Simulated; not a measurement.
## TiAu under changes of volume

One of the cells (17.940 Å³/atom); the others are scaled copies at fixed shape and fractional positions:

```
Au Ti
1.0
     3.00625    0.00000    0.00000
    -1.50313    2.60349    0.00000
     0.00000    0.00000    4.58418
Au Ti
1 1
Direct
  0.33333 0.66667 0.50000
  0.00000 0.00000 0.00000
```

Measurements of this composition are mostly on another form, of space group No. 51.

```yaml
Program: an electronic-structure code
Functional: PBE0
Potentials_or_basis: built-in PAW
Cutoff: "420 eV (not typed: the program's choice for these potentials)"
k_mesh: 6 × 6 × 4
Occupations: fermi-dirac, width 0.05 eV
Spin: no spin polarisation
```

| volume (Å³/atom) | energy over the lowest point (meV/atom) | pressure (GPa) |
| --- | --- | --- |
| 17.236 | 0.00 | -1.1 |
| 17.588 | 5.40 | -3.8 |
| 17.940 | 16.39 | -6.2 |
| 18.291 | 32.40 | -8.3 |
| 18.643 | ? | ? |

Problem. What does the run at 18.643 Å³/atom give?

Solution. Energy over the lowest point 52.80 meV/atom; pressure -10.2 GPa.

Worked out: A Birch-Murnaghan fit of order 2 (a polynomial in V^(-2/3)) to the other rows has its minimum at 17.10 Å³/atom, just outside them, with B0 = V·E''(V) = 143 GPa at fixed shape and positions, which overstates the stiffness. It gives 53.01 meV/atom at 18.643 Å³/atom, against the run's 52.80, and -dE/dV = -10.4 GPa, against -10.2.

Energies are extrapolated to zero smearing.

Caveats: all runs use coarse meshes; the PAW data sets come from PBE, with cores solved anew for the run's functional, which leaves a small shift of forces and pressure; the thresholds are loose for stress.

Cost: 5 timed runs behind this (PBE0 single point; inputs of 2 atoms) took 94 s to 4.9 min of wall time each (median 3.2 min), on 2 threads of Intel Xeon at 2.5 GHz (Skylake/Cascade Lake). Launch command: `dft run input.yaml --threads 2 --pin off --max-ram 5632MiB --backend cpu --events-out ev --progress --plain --runs-dir out`. The hosts were shared, and the program was a development build.
